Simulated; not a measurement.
Wanted: the native input for a run.

| Property | Result |
| --- | --- |
| Task | band structure |
| Functional | BLYP |
| Potentials or basis | built-in PAW |
| Cutoff | 420 eV (not typed: the program's choice for these potentials) |
| k mesh | 8 × 5 × 2 |
| Occupations | fermi-dirac, width 0.05 eV |
| Spin | no spin polarisation |
| Path | [["G", "X", "S", "Y", "G", "Z", "U", "R", "T", "Z"], ["Y", "T"], ["U", "X"], ["S", "R"]] |
| Points for each segment of the path | 10 |

The system is Te2W.

```xyz
12
Lattice="3.4960 0.0000 0.0000 0.0000 6.2820 0.0000 0.0000 0.0000 14.0700" Properties=species:S:1:pos:R:3 pbc="T T T"
W     0.0000    5.6569    7.0350
W     1.7480    0.6251    0.0000
W     1.7480    3.4011    7.2446
W     0.0000    2.8809    0.2096
Te    1.7480    5.0269    5.0652
Te    0.0000    1.2551   12.1002
Te    0.0000    5.3504    1.5575
Te    1.7480    0.9316    8.5925
Te    1.7480    2.2358    2.1823
Te    0.0000    4.0462    9.2173
Te    0.0000    1.8475    5.6772
Te    1.7480    4.4345   12.7122
```

These files were run (other wordings do the same):

input.yaml

```yaml
crystal:
  lattice:
    - [3.496, 0.0, 0.0]
    - [0.0, 6.282, 0.0]
    - [0.0, 0.0, 14.07]
  atoms:
    - { symbol: W, position: [0.0, 0.9005, 0.5] }
    - { symbol: W, position: [0.5, 0.0995, 0.0] }
    - { symbol: W, position: [0.5, 0.5414, 0.5149] }
    - { symbol: W, position: [0.0, 0.4586, 0.0149] }
    - { symbol: Te, position: [0.5, 0.8002, 0.36] }
    - { symbol: Te, position: [0.0, 0.1998, 0.86] }
    - { symbol: Te, position: [0.0, 0.8517, 0.1107] }
    - { symbol: Te, position: [0.5, 0.1483, 0.6107] }
    - { symbol: Te, position: [0.5, 0.3559, 0.1551] }
    - { symbol: Te, position: [0.0, 0.6441, 0.6551] }
    - { symbol: Te, position: [0.0, 0.2941, 0.4035] }
    - { symbol: Te, position: [0.5, 0.7059, 0.9035] }
hamiltonian:
  xc: blyp
  pseudopotentials: { kind: paw }
kpoints:
  mp_grid: { grid: [8, 5, 2] }
  band_path:
    path:
      - [[0.0, 0.0, 0.0], [0.5, 0.0, 0.0], [0.5, 0.5, 0.0], [0.0, 0.5, 0.0], [0.0, 0.0, 0.0], [0.0, 0.0, 0.5], [0.5, 0.0, 0.5], [0.5, 0.5, 0.5], [0.0, 0.5, 0.5], [0.0, 0.0, 0.5]]
      - [[0.0, 0.5, 0.0], [0.0, 0.5, 0.5]]
      - [[0.5, 0.0, 0.5], [0.5, 0.0, 0.0]]
      - [[0.5, 0.5, 0.0], [0.5, 0.5, 0.5]]
    npoints: 10
scf:
  occupations: { method: fermi_dirac, width: 0.05 }
  n_extra_bands: 30
output:
  forces: true
  stress: true
  eigenvalues: true
  fatbands: false
  write_density: true
  write_potential: true
  elf: true
  volumetric_format: npy
```

Potentials or basis: built-in PAW.

Run with:

```sh
$ dft run input.yaml --threads 4 --pin off --max-ram 11264MiB --backend cpu --events-out ev --progress --plain --runs-dir out
```

It gave:

```yaml
Pressure: 8.4 GPa
Largest_force: 0.605 eV/Å
Band_gap_on_the_k_mesh: none (metal or under the smearing width)
```

Caveat: spin-orbit coupling is left out, which moves the levels of the heavy elements; this functional lacks dispersion, which binds the layers, so the pressure and a relaxed spacing across them are unreliable; the PAW data sets come from PBE, with cores solved anew for the run's functional, which leaves a small shift of forces and pressure.

Run time: 88 s on 4 threads of Intel(R) Xeon(R) Processor @ 2.70GHz, on a shared host, peak memory 3 GiB.
